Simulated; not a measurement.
# Ti3Zn2O8: a single-point run

Wanted: field gradients for Ti3Zn2O8.

Computed with an electronic-structure code (DFT, PBE, plane-wave PAW, default files, scalar-relativistic, unless a step's input says otherwise).

### 1 The system as given

The structure is hexagonal, space group P6_3mc (No. 186). Conventional cell: a = 5.967 Å, b = 5.967 Å, c = 9.553 Å, α = 90.00°, β = 90.00°, γ = 120.00°. Around Ti (site symmetry m) lie 6 O at 1.92 to 2.06 Å. Zn (site symmetry 3m) is surrounded by 6 O at 2.09 to 2.19 Å. Zn (site symmetry 3m) is surrounded by 4 O at 1.97 to 2.06 Å. O (site symmetry m) is surrounded by 2 Ti at 1.92 Å and 1 Zn at 2.09 Å. O (site symmetry m) has 2 Zn at 1.97 to 2.19 Å and 2 Ti at 2.03 Å as nearest neighbours. Around O (site symmetry 3m) lie 3 Ti at 1.96 Å. O (site symmetry 3m) is surrounded by 1 Zn at 2.06 Å and 3 Ti at 2.06 Å.

Structure file:

```cif
data_structure
_symmetry_space_group_name_H-M 'P6_3mc'
_symmetry_Int_Tables_number 186
_cell_length_a 5.9669
_cell_length_b 5.9669
_cell_length_c 9.5532
_cell_angle_alpha 90.000
_cell_angle_beta 90.000
_cell_angle_gamma 120.000
_cell_volume 294.56
loop_
_atom_site_label
_atom_site_type_symbol
_atom_site_symmetry_multiplicity
_atom_site_Wyckoff_symbol
_atom_site_fract_x
_atom_site_fract_y
_atom_site_fract_z
_atom_site_occupancy
Ti1 Ti 6 c 0.83731 0.16269 0.74345 1
Zn1 Zn 2 b 0.33333 0.66667 0.52875 1
Zn2 Zn 2 b 0.33333 0.66667 0.91771 1
O1 O 6 c 0.16295 0.32590 0.64573 1
O2 O 6 c 0.48193 0.96386 0.36559 1
O3 O 2 a 0.00000 0.00000 0.84984 1
O4 O 2 b 0.66667 0.33333 0.63286 1
```

### 2 The calculation

File input.yaml:

```yaml
crystal:
  lattice:
    - [5.9668801466, 0.0, 0.0]
    - [-2.9834400733, 5.1674697883, 0.0]
    - [0.0, 0.0, 9.553165]
  atoms:
    - { symbol: Ti, position: [0.8373105, 0.1626895, 0.743455] }
    - { symbol: Ti, position: [0.1626895, 0.325379, 0.243455] }
    - { symbol: Ti, position: [0.325379, 0.1626895, 0.743455] }
    - { symbol: Ti, position: [0.674621, 0.8373105, 0.243455] }
    - { symbol: Ti, position: [0.1626895, 0.8373105, 0.243455] }
    - { symbol: Ti, position: [0.8373105, 0.674621, 0.743455] }
    - { symbol: Zn, position: [0.3333333333, 0.6666666667, 0.528753] }
    - { symbol: Zn, position: [0.6666666667, 0.3333333333, 0.028753] }
    - { symbol: Zn, position: [0.3333333333, 0.6666666667, 0.917709] }
    - { symbol: Zn, position: [0.6666666667, 0.3333333333, 0.417709] }
    - { symbol: O, position: [0.162949995, 0.32589999, 0.64573] }
    - { symbol: O, position: [0.837050005, 0.162949995, 0.14573] }
    - { symbol: O, position: [0.32589999, 0.162949995, 0.14573] }
    - { symbol: O, position: [0.67410001, 0.837050005, 0.64573] }
    - { symbol: O, position: [0.162949995, 0.837050005, 0.64573] }
    - { symbol: O, position: [0.837050005, 0.67410001, 0.14573] }
    - { symbol: O, position: [0.481931995, 0.96386399, 0.365591] }
    - { symbol: O, position: [0.518068005, 0.481931995, 0.865591] }
    - { symbol: O, position: [0.96386399, 0.481931995, 0.865591] }
    - { symbol: O, position: [0.03613601, 0.518068005, 0.365591] }
    - { symbol: O, position: [0.0, 0.0, 0.849845] }
    - { symbol: O, position: [0.0, 0.0, 0.349845] }
    - { symbol: O, position: [0.6666666667, 0.3333333333, 0.632862] }
    - { symbol: O, position: [0.481931995, 0.518068005, 0.365591] }
    - { symbol: O, position: [0.518068005, 0.03613601, 0.865591] }
    - { symbol: O, position: [0.3333333333, 0.6666666667, 0.132862] }
kpoints:
  mp_grid: { grid: [5, 5, 3] }
scf:
  occupations: { method: fermi_dirac, width: 0.02 }
  convergence: { dr2_threshold: 1.0e-14 }
  max_iter: 50
hamiltonian:
  xc: pbe
  pseudopotentials: { kind: paw }
output:
  forces: true
  stress: true
  populations: true
  efg:
    quadrupole_moments_barn: { Ti: 0.247, Zn: 0.122, O: -0.02558 }
    contact_densities: true
```

Command:

```console
$ dft run input.yaml --threads 1 --pin off --max-ram 2560MiB --backend cpu --events-out ev --progress --plain --runs-dir out
```

What happens when this is run?

The program finished normally. That alone doesn't make the input a sound one.

The suspect setting: scf.convergence.dr2_threshold is 1.0e-14. The risk: threshold needlessly tight. Once met, so tight a threshold does no harm; it costs cycles.

The test: delete scf.convergence.dr2_threshold (the default then holds).

Timing: of two timed runs behind this (inputs of 26 atoms), the shorter took 73 s of wall time and the longer 2 min, on one thread of Arm Neoverse V1. The hosts were shared, and the program was a development build.
